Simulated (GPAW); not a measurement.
# NbC (Niobocarbide) (Fm-3m) in GPAW: single point with PBE

Aim: the single point of NbC (Niobocarbide) with PBE.

Program: GPAW 26.7.0. These are calculated values, not measurements. Logs are shortened: lines on timing, memory, paths and dates and some standing lists are left out, and cuts for length are marked. The log counts tension as positive stress, the text compression.

### Step 1. Starting point

Symmetry: Fm-3m, No. 225, cubic system. Conventional cell: a = 4.469 Å, b = 4.469 Å, c = 4.469 Å, α = 90.00°, β = 90.00°, γ = 90.00°. Around Nb (site symmetry m-3m) lie 6 C at 2.23 Å. C (site symmetry m-3m) is surrounded by 6 Nb at 2.23 Å.

### Step 2. Single point, PBE

run.py

```python
import spglib
from ase import Atoms
from ase.dft.bandgap import bandgap
from ase.io import read, write
from ase.units import GPa
from gpaw import GPAW, PW

atoms = read('NbC.cif')
cell, positions, numbers = spglib.find_primitive(
    (atoms.cell[:], atoms.get_scaled_positions(), atoms.numbers), symprec=1e-4)
atoms = Atoms(numbers, cell=cell, scaled_positions=positions, pbc=True)

calc = GPAW(mode=PW(500),
            xc='PBE',
            kpts={'size': (8, 8, 8), 'gamma': True},
            occupations={'name': 'fermi-dirac', 'width': 0.05},
            nbands=19,
            convergence={'density': 1e-05, 'energy': 1e-05},
            maxiter=75,
            txt='gpaw.txt')
atoms.calc = calc
energy = atoms.get_potential_energy()
forces = atoms.get_forces()
stress = atoms.get_stress()
calc.write('gs.gpw')
write('result.traj', atoms)
print(f'Energy: {energy:.6f} eV')
print('Forces (eV/A):')
print(forces.round(4))
print('Stress (GPa):', (stress / GPa).round(3))
print('Fermi level:', round(calc.get_fermi_level(), 4), 'eV')
print(f'Gap: {bandgap(calc)[0]:.4f} eV, direct: {bandgap(calc, direct=True)[0]:.4f} eV')
```

NbC.cif

```cif
data_NbC
_cell_length_a 4.46910000
_cell_length_b 4.46910000
_cell_length_c 4.46910000
_cell_angle_alpha 90.00000000
_cell_angle_beta 90.00000000
_cell_angle_gamma 90.00000000
_space_group_name_H-M_alt 'Fm-3m'
_space_group_name_Hall '-F 4 2 3'
_space_group_IT_number 225
loop_
_space_group_symop_operation_xyz
'x,y,z'
'-x,-y,-z'
'-y,x,z'
'y,-x,-z'
'-x,-y,z'
'x,y,-z'
'y,-x,z'
'-y,x,-z'
'x,-y,-z'
'-x,y,z'
'-y,-x,-z'
'y,x,z'
'-x,y,-z'
'x,-y,z'
'y,x,-z'
'-y,-x,z'
'z,x,y'
'-z,-x,-y'
'z,-y,x'
'-z,y,-x'
'z,-x,-y'
'-z,x,y'
'z,y,-x'
'-z,-y,x'
'-z,x,-y'
'z,-x,y'
'-z,-y,-x'
'z,y,x'
'-z,-x,y'
'z,x,-y'
'-z,y,x'
'z,-y,-x'
'y,z,x'
'-y,-z,-x'
'x,z,-y'
'-x,-z,y'
'-y,z,-x'
'y,-z,x'
'-x,z,y'
'x,-z,-y'
'-y,-z,x'
'y,z,-x'
'-x,-z,-y'
'x,z,y'
'y,-z,-x'
'-y,z,x'
'x,-z,y'
'-x,z,-y'
'x,y+1/2,z+1/2'
'-x,-y+1/2,-z+1/2'
'-y,x+1/2,z+1/2'
'y,-x+1/2,-z+1/2'
[... 63 lines left out ...]
'-z+1/2,y,-x+1/2'
'z+1/2,-x,-y+1/2'
'-z+1/2,x,y+1/2'
'z+1/2,y,-x+1/2'
'-z+1/2,-y,x+1/2'
'-z+1/2,x,-y+1/2'
'z+1/2,-x,y+1/2'
'-z+1/2,-y,-x+1/2'
'z+1/2,y,x+1/2'
'-z+1/2,-x,y+1/2'
'z+1/2,x,-y+1/2'
'-z+1/2,y,x+1/2'
'z+1/2,-y,-x+1/2'
'y+1/2,z,x+1/2'
'-y+1/2,-z,-x+1/2'
'x+1/2,z,-y+1/2'
'-x+1/2,-z,y+1/2'
'-y+1/2,z,-x+1/2'
'y+1/2,-z,x+1/2'
'-x+1/2,z,y+1/2'
'x+1/2,-z,-y+1/2'
'-y+1/2,-z,x+1/2'
'y+1/2,z,-x+1/2'
'-x+1/2,-z,-y+1/2'
'x+1/2,z,y+1/2'
'y+1/2,-z,-x+1/2'
'-y+1/2,z,x+1/2'
'x+1/2,-z,y+1/2'
'-x+1/2,z,-y+1/2'
'x+1/2,y+1/2,z'
'-x+1/2,-y+1/2,-z'
'-y+1/2,x+1/2,z'
'y+1/2,-x+1/2,-z'
'-x+1/2,-y+1/2,z'
'x+1/2,y+1/2,-z'
'y+1/2,-x+1/2,z'
'-y+1/2,x+1/2,-z'
'x+1/2,-y+1/2,-z'
'-x+1/2,y+1/2,z'
'-y+1/2,-x+1/2,-z'
'y+1/2,x+1/2,z'
'-x+1/2,y+1/2,-z'
'x+1/2,-y+1/2,z'
'y+1/2,x+1/2,-z'
'-y+1/2,-x+1/2,z'
'z+1/2,x+1/2,y'
'-z+1/2,-x+1/2,-y'
'z+1/2,-y+1/2,x'
'-z+1/2,y+1/2,-x'
'z+1/2,-x+1/2,-y'
'-z+1/2,x+1/2,y'
'z+1/2,y+1/2,-x'
'-z+1/2,-y+1/2,x'
'-z+1/2,x+1/2,-y'
'z+1/2,-x+1/2,y'
'-z+1/2,-y+1/2,-x'
'z+1/2,y+1/2,x'
'-z+1/2,-x+1/2,y'
'z+1/2,x+1/2,-y'
'-z+1/2,y+1/2,x'
'z+1/2,-y+1/2,-x'
'y+1/2,z+1/2,x'
'-y+1/2,-z+1/2,-x'
'x+1/2,z+1/2,-y'
'-x+1/2,-z+1/2,y'
'-y+1/2,z+1/2,-x'
'y+1/2,-z+1/2,x'
'-x+1/2,z+1/2,y'
'x+1/2,-z+1/2,-y'
'-y+1/2,-z+1/2,x'
'y+1/2,z+1/2,-x'
'-x+1/2,-z+1/2,-y'
'x+1/2,z+1/2,y'
'y+1/2,-z+1/2,-x'
'-y+1/2,z+1/2,x'
'x+1/2,-z+1/2,y'
'-x+1/2,z+1/2,-y'
loop_
_atom_site_label
_atom_site_type_symbol
_atom_site_symmetry_multiplicity
_atom_site_Wyckoff_symbol
_atom_site_fract_x
_atom_site_fract_y
_atom_site_fract_z
_atom_site_occupancy
Nb1 Nb 4 a 0.0000000000 0.0000000000 0.0000000000 1
C1 C 4 b 0.5000000000 0.0000000000 0.0000000000 1
```

Potentials or basis: GPAW PAW data sets (gpaw-data 1.2.1), pw.

On the command line:

```
$ OMP_NUM_THREADS=1 python run.py
```

gpaw.txt:

```text
__  _  _
 | _ |_)|_||  |
 |__||  | ||/\| - 26.7.0

Input parameters:
  mode=PW(ecut=500.0),
  convergence={'density': 1e-05, 'energy': 1e-05},
  kpts=MonkhorstPack(size=(8, 8, 8), gamma=True),
  maxiter=75,
  nbands=19,
  occupations=Occupations(name='fermi-dirac', width=0.05),
  xc=XC(name='PBE')

Diagonalizing LCAO Hamiltonian
Converting LCAO to pw mode

              C

       Nb

Atoms  # Å, Bohr magnetons
|   | symbol |        x |        y |        z |    initial magnetic moments |
|---|--------|----------|----------|----------|-----------------------------|
| 0 |     Nb | 0.000000 | 0.000000 | 0.000000 | ( 0.0000,  0.0000,  0.0000) |
| 1 |      C | 2.234550 | 2.234550 | 2.234550 | ( 0.0000,  0.0000,  0.0000) |

Unit cell  # Å
| periodic |        x |        y |        z |  lengths |    angles |
|----------|----------|----------|----------|----------|-----------|
|      yes | 0.000000 | 2.234550 | 2.234550 | 3.160131 | 60.000000 |
|      yes | 2.234550 | 0.000000 | 2.234550 | 3.160131 | 60.000000 |
|      yes | 2.234550 | 2.234550 | 0.000000 | 3.160131 | 60.000000 |

Number of symmetries: 48
Symmetry operations  # r_c * U_cc + t_c -> r_c
|    | kind |            matrix            |
|----|------|------------------------------|
|  0 |  σ   |  1, 0, 0,  1, 0,-1,  1,-1, 0 |
|  1 |  C2  |  1, 0, 0,  1,-1, 0,  1, 0,-1 |
|  2 |  E   |  1, 0, 0,  0, 1, 0,  0, 0, 1 |
|  3 |  σ   |  1, 0, 0,  0, 0, 1,  0, 1, 0 |
|  4 |  C4  |  1, 0,-1,  1, 0, 0,  1,-1, 0 |
|  5 |  S6  |  1, 0,-1,  1,-1, 0,  1, 0, 0 |
|  6 |  σ   |  1, 0,-1,  0, 1,-1,  0, 0,-1 |
|  7 |  C3  |  1, 0,-1,  0, 0,-1,  0, 1,-1 |
|  8 |  S6  |  1,-1, 0,  1, 0, 0,  1, 0,-1 |
|  9 |  C4  |  1,-1, 0,  1, 0,-1,  1, 0, 0 |
| 10 |  C3  |  1,-1, 0,  0,-1, 1,  0,-1, 0 |
| 11 |  σ   |  1,-1, 0,  0,-1, 0,  0,-1, 1 |
| 12 |  σ   |  0, 1, 0,  1, 0, 0,  0, 0, 1 |
| 13 |  C4  |  0, 1, 0,  0, 1,-1, -1, 1, 0 |
| 14 |  C3  |  0, 1, 0,  0, 0, 1,  1, 0, 0 |
| 15 |  S6  |  0, 1, 0, -1, 1, 0,  0, 1,-1 |
| 16 |  C2  |  0, 1,-1,  1, 0,-1,  0, 0,-1 |
| 17 |  σ   |  0, 1,-1,  0, 1, 0, -1, 1, 0 |
| 18 |  S4  |  0, 1,-1,  0, 0,-1,  1, 0,-1 |
| 19 |  C4  |  0, 1,-1, -1, 1, 0,  0, 1, 0 |
| 20 |  C3  |  0, 0, 1,  1, 0, 0,  0, 1, 0 |
| 21 |  σ   |  0, 0, 1,  0, 1, 0,  1, 0, 0 |
| 22 |  S6  |  0, 0, 1,  0,-1, 1, -1, 0, 1 |
| 23 |  C4  |  0, 0, 1, -1, 0, 1,  0,-1, 1 |
| 24 |  S4  |  0, 0,-1,  1, 0,-1,  0, 1,-1 |
| 25 |  C3  |  0, 0,-1,  0, 1,-1,  1, 0,-1 |
| 26 |  C2  |  0, 0,-1,  0,-1, 0, -1, 0, 0 |
| 27 |  S6  |  0, 0,-1, -1, 0, 0,  0,-1, 0 |
| 28 |  S4  |  0,-1, 1,  1,-1, 0,  0,-1, 0 |
| 29 |  C4  |  0,-1, 1,  0, 0, 1, -1, 0, 1 |
| 30 |  C2  |  0,-1, 1,  0,-1, 0,  1,-1, 0 |
| 31 |  σ   |  0,-1, 1, -1, 0, 1,  0, 0, 1 |
| 32 |  C3  |  0,-1, 0,  1,-1, 0,  0,-1, 1 |
| 33 |  S6  |  0,-1, 0,  0, 0,-1, -1, 0, 0 |
| 34 |  S4  |  0,-1, 0,  0,-1, 1,  1,-1, 0 |
| 35 |  C2  |  0,-1, 0, -1, 0, 0,  0, 0,-1 |
| 36 |  C2  | -1, 1, 0,  0, 1, 0,  0, 1,-1 |
| 37 |  S6  | -1, 1, 0,  0, 1,-1,  0, 1, 0 |
| 38 |  S4  | -1, 1, 0, -1, 0, 1, -1, 0, 0 |
| 39 |  C3  | -1, 1, 0, -1, 0, 0, -1, 0, 1 |
| 40 |  S6  | -1, 0, 1,  0, 0, 1,  0,-1, 1 |
| 41 |  C2  | -1, 0, 1,  0,-1, 1,  0, 0, 1 |
| 42 |  C3  | -1, 0, 1, -1, 1, 0, -1, 0, 0 |
| 43 |  S4  | -1, 0, 1, -1, 0, 0, -1, 1, 0 |
| 44 |  C2  | -1, 0, 0,  0, 0,-1,  0,-1, 0 |
| 45 |  i   | -1, 0, 0,  0,-1, 0,  0, 0,-1 |
[... 66 lines left out ...]
    |   4s |  2.000 |     -58.361 |    1.323 |
    |   5s |  1.000 |      -3.980 |    1.323 |
    |   4p |  6.000 |     -34.526 |    1.323 |
    |   5p |  0.000 |      -1.111 |    1.323 |
    |   4d |  4.000 |      -3.041 |    1.244 |
    |    d |        |      24.171 |    1.244 |

    Using partial waves for Nb as LCAO basis

  C:
    name:    Carbon
    Z:       6.0
    valence: 4
    core:    2
    charge:  0.0  # [|e|]
    compensation charges:
      type: gauss
      rc: 0.20  # [Å]
      lmax: 2
    cutoffs:
      filter: 1.14  # [Å]
      core: 1.14  # [Å]
    projectors
    | kind |    occ | energy [eV] | rcut [Å] |
    |------|--------|-------------|----------|
    |   2s |  2.000 |     -13.751 |    0.635 |
    |   2p |  2.000 |      -5.284 |    0.635 |
    |    s |        |      13.461 |    0.635 |
    |    p |        |      21.927 |    0.635 |
    |    d |        |       0.000 |    0.635 |

    Using partial waves for C as LCAO basis

Reference energy: -104933.775905  # eV

eigensolver:
  PPCG
  Converge bands: occupied
  niter=2

density mixing:
  MSR1-Mixer
  Pratt-step length: 0.05
  Maximum mixing coefficient: 0.75
  Old densities: 10
  SVD Regularization: 0.005
  Good broyden scale: 1.0
  Trust region scale: 1.0
  Backstep threshold: 4.0
  History deletion threshold: 6.0
  Fourier metric: weight=20.0, sigma=0.015

occupation numbers:
  Fermi-Dirac:
    width: 0.0500  # eV

poisson solver:
  ecut: 4000.0  # eV

xc functional:
  name: PBE with 2 nearest neighbor stencil

convergence criteria:
- Maximum integral of absolute [dens]ity change: 1e-05 electrons / valence electron
- Maximum [total energy] change in last 3 cyles: 1e-05 eV / valence electron
- Maximum integral of absolute [eigenst]ate change: 4e-08 eV^2 / valence electron
maximum number of iterations: 75

SCF iterations
|iter     | |      energy | eigst |  dens |
|---------|-|-------------|-------|-------|
|iter:   1| |  -24.548177 | +0.03 |       |
|iter:   2| |  -23.381191 | -2.24 | -0.73 |
|iter:   3| |  -20.713046 | -1.23 | -0.80 |
|iter:   4| |  -20.698867 | -3.07 | -1.58 |
|iter:   5| |  -20.699938 | -3.09 | -1.82 |
|iter:   6| |  -20.699512 | -4.85 | -2.74 |
|iter:   7| |  -20.699533 | -6.45 | -3.24 |
|iter:   8| |  -20.699533c| -7.51c| -3.96 |
|iter:   9| |  -20.699533c| -7.72c| -4.93 |
|iter:  10| |  -20.699533c| -9.11c| -5.84c|

Converged in 10 steps
Energy contributions relative to reference atoms: (reference = -104933.775905)

Energy contributions:
  Kinetic:           8.894545
  Coulomb:         -14.468643
  Zero:             -0.111892
  External:          0.000000
  Xc:              -15.010258
  Entropy:          -0.006572
  Spinorbit:         0.000000
  ----------------------------
  Free energy:     -20.702819
  Extrapolated:    -20.699533

dipole moment: (-16.369445, -16.369445, -16.369445)  # |e|*Ang

Fermi level: 13.425
Eigenvalues  # (at kpt = [0.000, 0.000, 0.000])
| band index |      eig [eV] | occ [0-2] |
|------------|---------------|-----------|
|          0 |       -42.483 |     2.000 |
|        ... |               |           |
|          3 |       -18.232 |     2.000 |
|          4 |        -0.131 |     2.000 |
|          5 |        11.984 |     2.000 |
|          6 |        11.984 |     2.000 |
|          7 |        11.984 |     2.000 |
|          8 |        13.078 |     1.998 |
[... 8 lines left out ...]
|         17 |        35.430 |     0.000 |
|         18 |        39.704 |     0.000 |

No gap
No difference between direct/indirect transitions

Forces  # eV/Ang
|        x |        y |        z |
|----------|----------|----------|
| -0.00000 | -0.00000 | -0.00000 |  # Nb   0
|  0.00000 |  0.00000 |  0.00000 |  # C    1

Stress tensor  # eV/Ang^3
|         x |         y |         z |
|-----------|-----------|-----------|
| -0.009248 |  0.000000 |  0.000000 |
|  0.000000 | -0.009248 |  0.000000 |
|  0.000000 |  0.000000 | -0.009248 |

# Writing to gs.gpw (mode='')
```

It took 8.5 s on 1 thread of Arm Neoverse V2, shared host; peak memory 0.14 GiB.

These settings aren't checked as converged: the numbers below hold their error.

Results:

| Quantity | Value |
| --- | --- |
| Free energy | -20.7028 eV |
| Pressure | 1.5 GPa |
| Band gap on the k mesh | none (metal or under the smearing width) |

Caveat: the cutoff is short for stress and forces, so pressures can be off by a GPa or more.
